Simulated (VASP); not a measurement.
Crystal: CsH.

```
CELL_PARAMETERS angstrom
0.00000 3.18800 3.18800
3.18800 0.00000 3.18800
3.18800 3.18800 0.00000
ATOMIC_POSITIONS crystal
Cs 0.00000 0.00000 0.00000
H 0.50000 0.50000 0.50000
```

```yaml
Program: VASP 6.6.1
Task: single point
Functional: PBE
Potentials_or_basis: VASP PAW PBE potentials, release 64 (Cs_sv, H)
Cutoff: 520 eV
k_mesh: 7 × 7 × 7
Occupations: fermi-dirac, width 0.05 eV
Spin: no spin polarisation
```

On this cell: pressure 0.3 GPa; largest force zero by symmetry; band gap on the k mesh 2.56 eV, direct.

The same run follows on a disturbed copy (atoms moved at random, drawn with an rms of 0.05 Å):

```
CELL_PARAMETERS angstrom
0.00000 3.18800 3.18800
3.18800 0.00000 3.18800
3.18800 3.18800 0.00000
ATOMIC_POSITIONS crystal
Cs 0.00209 0.00962 0.00221
H 0.50240 0.49244 0.50701
```

Q: What does the disturbed cell give?

A: The energy moves by +0.6 meV/atom; pressure 0.3 GPa; largest force 0.035 eV/Å; band gap on the k mesh 2.56 eV, direct.

Forces on the atoms (eV/Å):
```
Cs  -0.020  0.008 -0.028
H    0.020 -0.008  0.028
```

Caveats: spin-orbit coupling is left out, which moves the levels of the heavy elements; an odd mesh through Γ misses points on the zone boundary, where band edges often lie.

Of two timed runs behind this (PBE single point; inputs of 2 atoms), the shorter needed 45 s of wall time and the longer 4.6 min, on one MPI rank of AMD EPYC 7R43 (Zen 3). Launch command: `mpirun -np 1 vasp_std > vasp.out`. The hosts were shared with other jobs, which can slow a run.
